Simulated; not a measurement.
Space group P-3m1 (No. 164). a = 4.303 Å, b = 4.303 Å, c = 7.781 Å, α = 90.00°, β = 90.00°, γ = 120.00°
```json
{"atom": "Ge", "site": "1a", "symmetry": "-3m.", "x": "0.0000", "y": "0.0000", "z": "0.0000"}
{"atom": "I", "site": "2d", "symmetry": "3m.", "x": "0.3333", "y": "0.6667", "z": "0.2240"}
```

Equation of state of this GeI$_{2}$ structure (not necessarily the ground state), with shape and atoms relaxed at each volume where symmetry leaves them free. These are results of an electronic-structure code, DFT PBE, scalar-relativistic, plane waves, PAW, not measurements.

Plane waves to 420 eV, a k mesh through Γ of 9×9×4 on the computed 3-atom cell and Gaussian smearing (0.02 eV); no spin polarisation.

| V (Å³/atom) | E − E(largest V) (meV/atom) | P (GPa) | gap on mesh (eV) |
| --- | --- | --- | --- |
| 36.598 | 7.18 | 0.83 | 1.97 |
| 37.845 | 2.49 | 0.48 | 1.99 |
| 39.093 | 0.09 | 0.26 | 2.01 |
| 40.341 | -0.91 | 0.13 | 2.02 |
| 41.588 | -1.15 | -0.01 | 2.02 |
| 42.836 | -0.94 | -0.09 | 2.03 |
| 44.084 | -0.56 | -0.10 | 2.04 |
| 45.747 | 0.00 | -0.06 | 2.05 |

**Question.** Fit a third-order Birch–Murnaghan equation to E(V).

**Answer.** V0 = 41.36 Å³/atom, B0 = 2 GPa, B0' = 21.9. B0' is unusual or poorly fixed by this range.

Spin-orbit coupling is left out, which matters for the bands of heavy elements. The cell holds layers, and where no dispersion correction was added their binding is poorly described.

Wall-clock times with 3 atoms in the input, where recorded: PBE cell relaxation, 21 s; PBE fixed-volume relaxation (7 runs), 39 to 63 s each. They ran on one thread of Arm Neoverse V1. Launch command: `dft run input.yaml --threads 1 --pin off --max-ram 2560MiB --backend cpu --events-out ev --progress --plain --runs-dir out`. The times give a sense of scale, and aren't a controlled comparison. The hosts were shared with other jobs. The program was a development build.
